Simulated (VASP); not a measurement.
Cu2O (Cuprite): relaxation of cell and atoms with PBE+D3(BJ)

Crystal: Cu2O (Cuprite).

```
Cu O
1.0
     4.26000    0.00000    0.00000
     0.00000    4.26000    0.00000
     0.00000    0.00000    4.26000
Cu O
4 2
Direct
  0.75000 0.25000 0.75000
  0.75000 0.75000 0.25000
  0.25000 0.75000 0.75000
  0.25000 0.25000 0.25000
  0.50000 0.50000 0.50000
  0.00000 0.00000 0.00000
```

```
Program                : VASP 6.6.1
Task                   : relaxation of cell and atoms
Functional             : PBE
Dispersion             : D3(BJ)
Potentials or basis    : VASP PAW PBE potentials, release 64 (Cu, O)
Cutoff                 : 600 eV
k mesh                 : 6 × 6 × 6
Occupations            : fermi-dirac, width 0.05 eV
Spin                   : no spin polarisation
Further INCAR settings : ALGO = Fast; EDIFF = 1e-06; IBRION = 2; EDIFFG = -0.01; NSW = 60; ISIF = 3
```

The pressure after relaxing is 0.1 GPa and the band gap on the k mesh is 0.54 eV, direct. The dispersion energy per atom is -0.309 eV.

Final structure:
```cif
data_structure
_symmetry_space_group_name_H-M 'P 1'
_symmetry_Int_Tables_number 1
_cell_length_a 4.2600
_cell_length_b 4.2600
_cell_length_c 4.2600
_cell_angle_alpha 90.000
_cell_angle_beta 90.000
_cell_angle_gamma 90.000
_cell_volume 77.31
loop_
_atom_site_label
_atom_site_type_symbol
_atom_site_fract_x
_atom_site_fract_y
_atom_site_fract_z
_atom_site_occupancy
Cu1 Cu 0.75000 0.25000 0.75000 1
Cu2 Cu 0.75000 0.75000 0.25000 1
Cu3 Cu 0.25000 0.75000 0.75000 1
Cu4 Cu 0.25000 0.25000 0.25000 1
O1 O 0.50000 0.50000 0.50000 1
O2 O 0.00000 0.00000 0.00000 1
```

Levels at points of the mesh, in eV from the valence-band top:
```csv
k point,band 26,band 27,band 28,band 29,band 30,band 31
"(0.00, 0.00, 0.00)",0.00,0.00,0.00,0.54,1.25,1.25
"(0.50, 0.00, 0.00)",-1.20,-0.39,-0.39,2.27,2.27,4.24
"(0.50, 0.50, 0.00)",-1.21,-0.65,-0.65,1.92,1.92,3.86
"(0.50, 0.50, 0.50)",-0.57,-0.57,-0.57,2.46,2.46,2.46
```

It took 45 s on 1 thread of Intel(R) Xeon(R) Platinum 8488C (Sapphire Rapids) (shared host), peak memory 0.22 GiB.

Caveat: the relaxation stopped at its first step, so nothing moved. Expect the measured gap to be larger: semilocal functionals such as PBE lack the derivative discontinuity.
